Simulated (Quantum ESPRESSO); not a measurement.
## TiAs under changes of volume

One of the cells (17.663 Å³/atom); the others are scaled copies at fixed shape and fractional positions:

```
CELL_PARAMETERS angstrom
3.68019 0.00000 0.00000
-1.84009 3.18714 0.00000
0.00000 0.00000 6.02367
ATOMIC_POSITIONS crystal
As 0.33333 0.66667 0.25000
As 0.66667 0.33333 0.75000
Ti 0.00000 0.00000 0.00000
Ti 0.00000 0.00000 0.50000
```

The cell is a database's computed one.

```yaml
Program: Quantum ESPRESSO 7.5
Functional: PBEsol
Potentials_or_basis: GBRV 1.5 PBEsol
Cutoff: 612 eV
Density_cutoff: 4898 eV
k_mesh: 8 × 8 × 5
Occupations: fermi-dirac, width 0.05 eV
Spin: no spin polarisation
```

```csv
volume (Å³/atom),energy over the lowest point (meV/atom),pressure (GPa)
16.603,9.12,5.1
16.957,1.38,2.0
17.310,0.00,-0.7
17.663,?,?
18.017,13.79,-5.4
18.370,27.85,-7.3
18.723,46.02,-9.1
```

What does the run at 17.663 Å³/atom give?

Energy over the lowest point 4.33 meV/atom; pressure -3.2 GPa.

Worked out: A Birch-Murnaghan fit of order 3 (a polynomial in V^(-2/3)) to the other rows has its minimum at 17.21 Å³/atom with B0 = V·E''(V) = 130 GPa and B' = 4.2 at fixed shape and positions, which overstates the stiffness. It gives 4.32 meV/atom at 17.663 Å³/atom, against the run's 4.33, and -dE/dV = -3.2 GPa, against -3.2.

Energies are extrapolated to zero smearing.

Cost: 7 timed runs behind this (PBEsol single point; inputs of 4 atoms) took 23 to 27 s of wall time each (median 25 s), on 2 MPI ranks of Arm Neoverse V1. Launch command: `OMP_NUM_THREADS=1 mpirun -n 2 pw.x -nk 2 -in pw.in > pw.out`. The hosts were shared, so the times are rough.
